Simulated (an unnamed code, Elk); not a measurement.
# Response of LiCl to small distortions

```
CELL_PARAMETERS angstrom
0.00000 2.56476 2.56476
2.56476 0.00000 2.56476
2.56476 2.56476 0.00000
ATOMIC_POSITIONS crystal
Li 0.00000 0.00000 0.00000
Cl 0.50000 0.50000 0.50000
```

Atoms are numbered in the order listed.

The cell is COD entry 1011314, as deposited and not checked against the literature; nothing was relaxed. It is an old determination, and later ones may differ.

Theory: DFT, PBE, all-electron APW+lo, Dirac cores, scalar-relativistic bands (Elk 11.2.3 with local patches).

Numerical set-up: a Γ-centred 9×9×9 k mesh, Fermi–Dirac smearing of 0.0272 eV, R·Kmax = 8 on the mean sphere radius, lmax = 10, no spin polarisation; Elk's stock basis has no local orbital for empty d or f shells, so empty levels can lie too high; the unnamed code's LAPW agrees with Elk's plain run of this crystal within 0.15 eV in the gap (where the two part, Elk's levels and gaps are left out).

Semilocal functionals give too small gaps.

x, y and z are the Cartesian axes of the cell as listed; fractional coordinates follow a strain, and an engineering shear is twice the off-diagonal strain component.

Vzz stands for the principal value of largest size of the field-gradient tensor, whatever its axis.

With this change (x and y strained by -1 %, z held), what becomes of the field gradients and gap?

Vzz in 10²¹ V/m²: Li1 0 → 0.01 (η = 0.00), Cl2 0 → -0.02 (η = 0.00); gap on the k mesh 6.35 → 6.44 eV.

With this change (equal xy, yz and zx engineering shear strains of -1 %), what becomes of the field gradients and gap?

Vzz in 10²¹ V/m²: Li1 0 → 0.01 (η = 0.00), Cl2 0 → -0.37 (η = 0.00); gap on the k mesh 6.35 → 6.29 eV.

With atom 1 (Li) moved by (0.0000, 0.0000, 0.0700) Å: Vzz in 10²¹ V/m²: Li1 0 → 0 (under 0.004), Cl2 0 → -0.03 (η = 0.00); gap on the k mesh 6.35 → 6.34 eV.

Wall times with 2 atoms in the input: unnamed code, 3.5 s, on one thread (processor not recorded). The unnamed code was a development build.
